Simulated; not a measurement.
**Calculated field gradients at the nuclei for K₂H₆PbO₆**

The cell is a Materials Project structure (computed, not necessarily an observed phase), taken as it stands.

Space group R-3:H (No. 148); a = 6.7192, c = 13.2493 Å, γ = 120.00°.

| site | Wyckoff | site symmetry | x | y | z |
| --- | --- | --- | --- | --- | --- |
| K | 6c | 3. | 0.0000 | 0.0000 | 0.7144 |
| H | 18f | 1 | 0.6716 | 0.7875 | 0.5308 |
| Pb | 3a | -3. | 0.0000 | 0.0000 | 0.0000 |
| O | 18f | 1 | 0.6385 | 0.8895 | 0.5728 |

One atom of each set is listed; the run and its k-mesh use a cell of 15 atoms with edges of 5.88, 5.88, 5.88 Å.

Computed with an electronic-structure code: DFT, PBE, plane waves and PAW, with spin–orbit coupling, 420 eV cutoff, Γ-centred 4×4×4 k-points, Fermi–Dirac smearing 0.02 eV.

V_zz is the principal component of the electric field gradient with the largest magnitude, η = (V_xx − V_yy)/V_zz and C_Q = eQV_zz/h.

41K: I = 3/2, Q = 73.40 mb; 2H: I = 1, Q = 2.858 mb; ¹⁷O: I = 5/2, Q = -25.58 mb. Quadrupole moments are those of Pyykkö's year-2017 table.

(1) Which values are expected at the nuclei?

Answers

(1) 

```
site  atoms                                                            first shell  V_zz (10²¹ V/m²)     η  C_Q (MHz)
   K      2                                                     9 O at 2.86–3.13 Å             -0.44  0.00     -0.784
   H      6                                      1 O at 0.99 Å; also 1 O at 1.92 Å              3.43  0.06      0.237
  Pb      1                                                          6 O at 2.22 Å             -4.21  0.00          –
   O      6  1 H at 0.99 Å, 1 Pb at 2.22 Å; also 1 H at 1.92 Å, 3 K at 2.86–3.13 Å            -11.14  0.79       6.89
```

An axis of threefold or higher order runs through K and Pb, so V_zz lies along it and η is zero. At H V_zz points along its bond to O (within 1°).

Pb has no stable isotope with a ground-state quadrupole moment in the table, so no C_Q is given.

Hardware: 1 thread of Intel Xeon 6975P-C (Granite Rapids) (x86_64; 32 cores open to the job, memory cap 2.5 GiB, no GPU), a shared host with a load of 0.3 a core. Wall time 44 s, CPU time 44 s, peak memory 1.1 GiB.
